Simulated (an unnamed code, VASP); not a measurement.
# InP in two plane-wave programs, part 2 of 2

Wanted: the spread between two codes on one cell, functional and k mesh. Of the first pair: The structure shown is the start of the unnamed-code relaxation below; VASP solves that cell, so the two are compared at the walk's first step.

VASP 6.6.1 and the unnamed code.

So far. Step 3 (VASP: single point, LDA, start cell, pair 1): The run ends at a pressure of 0.76 GPa, with forces up to 0.088 eV/Å.

## Step 6: VASP: single point, LDA, cell relaxed in part, pair 2 (continued)

Level of this step: LDA; plane waves and PAW (P, In_d) (VASP).

Numbers of over 12 decimals in the logs are rounded to 6 here.

OUTCAR, selected parts (step 6):

```text
  Total        0.1506792      0.1506792      0.0086592      0.1449165      0.0000000      0.0000000
  in kB        4.9024894      4.9024894      0.2817356      4.7149965      0.0000000      0.0000000
  external PRESSURE =       3.3622381 kB  Pullay stress =       0.0000000 kB

 POSITION                                       TOTAL-FORCE (eV/Angst)
 -----------------------------------------------------------------------------------
      4.32653      4.32653      4.38857         0.000000      0.000000      0.000562
      2.88436      2.88436      0.00527        -0.000000     -0.000000     -0.000562
 -----------------------------------------------------------------------------------
    total drift:                               -0.000000     -0.000000     -0.000152

  FREE ENERGIE OF THE ION-ELECTRON SYSTEM (eV)
  ---------------------------------------------------
  free  energy   TOTEN  =        -9.6732151897 eV

  energy  without entropy=       -9.6732151897  energy(sigma->0) =       -9.67321519

[... 1 part as in an earlier step ...]

[... 2 further parts left out ...]
[key lines of the parts left out:]
E-fermi :   5.5927
```

The run ends at a pressure of 0.34 GPa, with forces up to 5.6e-4 eV/Å.

## Step 7: Side by side

What differs besides the data sets and the points named for the pairs above, as far as they apply: the cutoff is 420 eV in the unnamed code and 500 eV in VASP; the unnamed code's pressure holds a Pulay correction, VASP's none. Total energies have different zeros and are not compared.

Both answers:

```tsv
quantity	unnamed code	VASP	difference
pressure (GPa)	0.31	0.34	-0.02
gap on the k mesh (eV)	0.543	0.574	-0.031
```

A gap on the mesh is an upper bound, since the band edges may lie between its points.

## Step 8: unnamed code: relaxation, LDA

This run makes the geometry at which the two programs are then compared. The cell compared in this pair holds 49.67 Å³, against 49.24 Å³ for the pair before.

The structure compared here is the end of the unnamed-code relaxation.

File input.yaml:

```yaml
crystal:
  lattice:
    - [0.0145674531, 2.9280580822, 2.9134906291]
    - [2.9280580822, 0.0145674531, 2.9134906291]
    - [2.9426255354, 2.9426255354, 0.0]
  atoms:
    - { symbol: P, position: [0.75, 0.75, 0.75] }
    - { symbol: In, position: [0.0, 0.0, 0.0] }
  conventional_axes: [[0, 0, 1], [1, -1, 0], [1, 1, -1]]
kpoints:
  mp_grid: { grid: [20, 20, 20] }
hamiltonian:
  xc: lda
  pseudopotentials: { kind: paw, paw: { folder: soft_1 }, xc_functional: pbe }
scf:
  occupations: { method: gaussian, width: 0.02 }
output:
  forces: true
  stress: true
  eigenvalues: true
relax:
  adjacent_minimum: "off"
  f_tol: 0.001
  max_steps: 60
  cell: { stress_tol: 0.01, fix: [a, angles] }
```

Launch:

```sh
$ dft run input.yaml --threads 4 --pin off --max-ram 10240MiB --backend cpu --events-out ev --progress --plain --runs-dir out
```

The log of the run:

```text
[...]
Crystal: 2 atoms, lattice volume = 49.957 Å³
Basis set: ecut = 420 eV, 949 PW (Γ)
Bands: 13, of which v1, the nominal top of the filled ones, is band 9 counted from 1 (8 counted from 0)
Symmetry: 4 space group operations
[...]
k-points: 1166 of 8000 (time reversal used)
[...]
k-point 1165: bands = [... 5 lower, -2.1986, 1.0546, 4.4476, 4.5553, 8.4715, 9.0086, 16.0743, 16.4285]
--- Relaxed structure (3 steps of the walk, 3 accepted, 1 SCFs on fresh bases) ---
[...]
cell:  # Å, volume = 49.6726 Å³
    - [0.014872, 2.927753, 2.897537]
    - [2.927753, 0.014872, 2.897537]
    - [2.942626, 2.942626, 5.0499971176230076e-11]
  atoms:
    - { symbol: P, position: [0.750889, 0.750889, 0.749111] }
    - { symbol: In, position: [-0.00088868, -0.00088868, 0.00088868] }
[key lines of the parts left out:]
SCF converged after 7 iterations
Free energy (F): -6183.603490 eV
Fermi energy:    7.233737 eV
P = ⅓ Tr σ = -0.3034 GPa (-3.034 kbar)
```

The job ended after 71 s (4 threads of Arm Neoverse V2, shared host; peak memory 1.2 GiB).

## Step 9: VASP: single point, LDA, cell relaxed in part, pair 3

The same cell, functional (in two slightly different forms), mesh and smearing now go to VASP, with its own data sets.

File INCAR:

```
SYSTEM = InP
PREC = Accurate
ENCUT = 500
EDIFF = 1E-06
NELM = 120
ISMEAR = 0
SIGMA = 0.02
LREAL = .FALSE.
ALGO = Normal
GGA = CA
NBANDS = 15
LORBIT = 11
LWAVE = .FALSE.
LCHARG = .FALSE.
ISIF = 2
LASPH = .TRUE.
GGA_COMPAT = .FALSE.
EFERMI = MIDGAP
KPAR = 2
```

File POSCAR:

```
InP
1.0
    0.0148723957      2.9277531396      2.8975371445
    2.9277531396      0.0148723957      2.8975371445
    2.9426255354      2.9426255354      0.0000000001
P In
1 1
Direct
    0.7508886804      0.7508886804      0.7491113196
    0.9991113196      0.9991113196      0.0008886804
```

File KPOINTS:

```
Automatic mesh
0
Gamma
20 20 20
0 0 0
```

PAW data sets: P and In_d (LDA family, release 64).

Launch:

```sh
$ mpirun -np 2 vasp_std
```

The log of the run:

```text
[... set-up lines as in an earlier step ...]
 entering main loop
       N       E                     dE             d eps       ncg     rms          rms(c)
DAV:   1     0.110880512874E+03    0.11088E+03   -0.83283E+03 35241   0.131E+03
DAV:   2    -0.239221017189E+01   -0.11327E+03   -0.10878E+03 38207   0.307E+02
DAV:   3    -0.990120385681E+01   -0.75090E+01   -0.74622E+01 45270   0.796E+01
DAV:   4    -0.101045580593E+02   -0.20335E+00   -0.20327E+00 44237   0.142E+01
[...]
DAV:  11    -0.967348632937E+01   -0.37753E-05   -0.27414E-05 55137   0.822E-02    0.638E-02
DAV:  12    -0.967348403537E+01    0.22940E-05   -0.50461E-06 45655   0.222E-02    0.122E-02
DAV:  13    -0.967348400486E+01    0.30512E-07   -0.35111E-07 26786   0.357E-03
   1 F= -.96734840E+01 E0= -.96734840E+01  d E =-.446653E-87
```

From OUTCAR (step 9):

```text
  Total       -0.1337308     -0.1337308      0.0041393     -0.1418165     -0.0000000     -0.0000000
  in kB       -4.3134546     -4.3134546      0.1335122     -4.5742581     -0.0000000     -0.0000000
  external PRESSURE =      -2.8311323 kB  Pullay stress =       0.0000000 kB

 POSITION                                       TOTAL-FORCE (eV/Angst)
 -----------------------------------------------------------------------------------
      4.41394      4.41394      4.35146         0.000000      0.000000     -0.000702
      2.94263      2.94263      5.78992        -0.000000     -0.000000      0.000702
 -----------------------------------------------------------------------------------
    total drift:                               -0.000000     -0.000000      0.000183

  FREE ENERGIE OF THE ION-ELECTRON SYSTEM (eV)
  ---------------------------------------------------
  free  energy   TOTEN  =        -9.6734840049 eV

  energy  without entropy=       -9.6734840049  energy(sigma->0) =       -9.67348400

[... 1 part as in an earlier step ...]

[... 2 further parts left out ...]
[key lines of the parts left out:]
E-fermi :   5.4606
```

The run ends at a pressure of -0.28 GPa, with forces up to 7.0e-4 eV/Å.

## Step 10: Side by side

Compared:

```tsv
quantity	unnamed code	VASP	difference
pressure (GPa)	-0.30	-0.28	-0.02
gap on the k mesh (eV)	0.518	0.549	-0.031
```

A gap on the mesh is an upper bound, since the band edges may lie between its points.

## Step 11: Results

- r.m.s. force difference (single point, LDA, start cell, pair 1): 0.14 meV/Å
- difference in gap on the k mesh (single point, LDA, cell relaxed in part, pair 2): -0.031 eV
- difference in gap on the k mesh (single point, LDA, cell relaxed in part, pair 3): -0.031 eV

In words: The difference in gap on the k mesh is -0.031 eV (single point, LDA, cell relaxed in part, pair 3), within the 0.08 eV picked in this series as the mark of a large difference. 5 further pairs of this series are not shown here. How closely two codes agree says nothing of how well the functional describes the real material.

[Lines on the potential files, build, host, timing and source positions are cut from VASP's logs without a mark.]

[Logs are printed without paths, hosts, clocks, repeated set-up lines and the standing remarks that a program may print on its own settings, such as how far it seeks lower states.]

[Hosts, paths, dates, database ids (printed as entryN), source tags and the programs' standing remarks are cut or masked in the printed files.]

[VASP runs that did not converge can be left out without a line of their own.]
